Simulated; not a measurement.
NbBr3O: field gradients at two levels of theory

Cell: a computed structure from the Materials Project (it need not be an observed phase).

Space group P-42_1m (No. 113); a = 11.8754, c = 3.9384 Å.

| site | Wyckoff | site symmetry | x | y | z |
| --- | --- | --- | --- | --- | --- |
| Nb | 4e | ..m | 0.1240 | 0.3760 | 0.2022 |
| Br5 | 4e | ..m | 0.6034 | 0.8966 | 0.7395 |
| Br8 | 8f | 1 | 0.8285 | 0.1029 | 0.7471 |
| O | 4e | ..m | 0.8855 | 0.6145 | 0.7442 |

One atom of each set is listed.

First run. All values are calculated (DFT, PBE, plane waves and PAW, scalar-relativistic, 420 eV cutoff, Γ-centred 2×2×6 k-points, Fermi–Dirac smearing 0.02 eV), not measured.

| site | V_zz (10²¹ V/m²) | η |
| --- | --- | --- |
| Nb | -18.88 | 0.23 |
| Br5 | -26.0 | 0.29 |
| Br8 | 16.69 | 0.92 |
| O | -1.48 | 0.42 |

Second run. The same atoms and settings, except that the functional is r2SCAN and the cutoff is 500 eV.

(1) Given the first result, estimate the second.

## Answers

(1) 

```tsv
site	V_zz	η	change of V_zz
Nb	-19.36	0.22	-0.48
Br5	-25.6	0.30	+0.46
Br8	17.66	0.84	+0.97
O	-1.27	0.59	+0.21
```

The largest change of V_zz is on Br8, from 16.69 to 17.66. In per cent, |V_zz| changes by +3 on Nb, -2 to +6 on Br, -14 on O (all sites that start above 0.5). Where |V_zz| stays above 0.1, η moves most on O, from 0.42 to 0.59.

Without spin–orbit coupling (the program notes it for Nb) the gradients can shift by some per cent, and by up to a factor of two, as the program warns.
For the first run: The largest force is 0.4 eV/Å, so the atoms aren't at the calculated equilibrium and relaxing them would move these values.
For the second run: The largest force is 0.6 eV/Å, so the atoms aren't at the calculated equilibrium and relaxing them would move these values.

Timing: of two timed runs behind this (inputs of 20 atoms), the shorter took 78 s of wall time and the longer 3 min, on one thread of Arm Neoverse V2. Launch command: `dft run input.yaml --threads 1 --pin off --max-ram 2560MiB --backend cpu --events-out ev --progress --plain --runs-dir out`. The hosts were shared, so the times are rough. The program was a development build.
